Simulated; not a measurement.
**K2CO3: the band gap up the ladder of functionals**

The task here is to estimate one member of a computed series from the others.

Program: an electronic-structure code. PAW datasets, plane waves. (Simulation; spin polarisation is off.)

## The system as given

The cell was relaxed beforehand with r2SCAN.

Space group C2/c (No. 15), monoclinic; a = 5.592 Å, b = 10.030 Å, c = 6.750 Å, β = 100.8° in the conventional setting, 15.49 Å³ an atom. K has 8 O at 2.82–2.99 Å; K has 6 O at 2.63–2.73 Å; C has 3 O at 1.29 Å; O has 1 C at 1.29 Å.

The structure in full:

```
K C O
1.0
     2.79588   -5.01517    0.00261
     2.79588    5.01517    0.00261
    -1.27518    0.00000    6.62803
K C O
4 2 6
Direct
  0.33435 0.66565 0.75000
  0.66565 0.33435 0.25000
  0.00000 0.00000 0.50000
  0.00000 0.00000 0.00000
  0.33194 0.66806 0.25000
  0.66806 0.33194 0.75000
  0.77585 0.56777 0.68719
  0.79684 0.20316 0.75000
  0.20316 0.79684 0.25000
  0.22415 0.43223 0.31281
  0.43223 0.22415 0.81281
  0.56777 0.77585 0.18719
```

The first run:

Input file input.yaml:

```yaml
crystal:
  lattice:
    - [2.795882535, -5.0151690981, 0.0026132518]
    - [2.795882535, 5.0151690981, 0.0026132518]
    - [-1.2751787484, 0.0, 6.6280280899]
  atoms:
    - { symbol: K, position: [0.3343507754, 0.6656492246, 0.75] }
    - { symbol: K, position: [0.6656492246, 0.3343507754, 0.25] }
    - { symbol: K, position: [0.0, 0.0, 0.5] }
    - { symbol: K, position: [0.0, 0.0, 0.0] }
    - { symbol: C, position: [0.3319352179, 0.6680647821, 0.25] }
    - { symbol: C, position: [0.6680647821, 0.3319352179, 0.75] }
    - { symbol: O, position: [0.7758487859, 0.5677738784, 0.6871886311] }
    - { symbol: O, position: [0.7968404556, 0.2031595444, 0.75] }
    - { symbol: O, position: [0.2031595444, 0.7968404556, 0.25] }
    - { symbol: O, position: [0.2241512141, 0.4322261216, 0.3128113689] }
    - { symbol: O, position: [0.4322261216, 0.2241512141, 0.8128113689] }
    - { symbol: O, position: [0.5677738784, 0.7758487859, 0.1871886311] }
kpoints:
  mp_grid: { grid: [6, 6, 4] }
  band_path:
    path:
      - [[0.0, 0.0, 0.0], [-0.5, 0.5, -8.067668337285e-18], [-0.5, 0.5, 0.5], [3.004532336117e-20, 3.535243847702e-20, 0.5], [0.0, 0.0, 0.0]]
      - [[-0.5, 2.919091976176e-17, 0.5], [0.0, 0.0, 0.0], [-0.5, -9.12279012057e-19, -2.645005839704e-17]]
    npoints: 10
hamiltonian:
  xc: pbe
scf:
  occupations: { method: fermi_dirac, width: 0.02 }
  n_extra_bands: 7
output:
  forces: true
  stress: true
  eigenvalues: true
```

Among the steps run: PBE bands along the symmetry lines; r2SCAN at the same geometry; Single point with HSE06; Single point with PBE0.

One of the session's tables, all rows but one given; the rest of the session is left out.

| level | gap (eV) |
| --- | --- |
| PBE | ? |
| r2SCAN | 4.61 |
| HSE06 | 5.80 |
| PBE0 | 6.56 |

Estimate the missing values for PBE.

The run gave: gap (eV): 4.07. In the column «gap (eV)» it is the lowest.

Meshes: PBE 6×6×4, r2SCAN 6×6×4, HSE06 4×4×2, PBE0 4×4×2

PBE gives the least gap, 4.07 eV, and PBE0 the largest, 6.56 eV. Against HSE06, PBE is short by 1.73 eV, at 70 % of it, and r2SCAN 80 %. PBE0 lies 0.77 eV above HSE06, which differs from it by screening the long-range exchange.

Caveats from the session: Warnings in the runs' records: stress scf threshold loose, stress exchange threshold loose.

Wall-clock times with 12 atoms in the input: PBE band structure, 6.7 s; r2SCAN single point, 8.2 s; PBE0 single point, 28 s; HSE06 single point, 45 s. They ran on one NVIDIA H100 GPU, with 2 threads of AMD EPYC 7R13 (Zen 3). The times give a sense of scale, and aren't a controlled comparison. The hosts were shared, and the program was a development build.
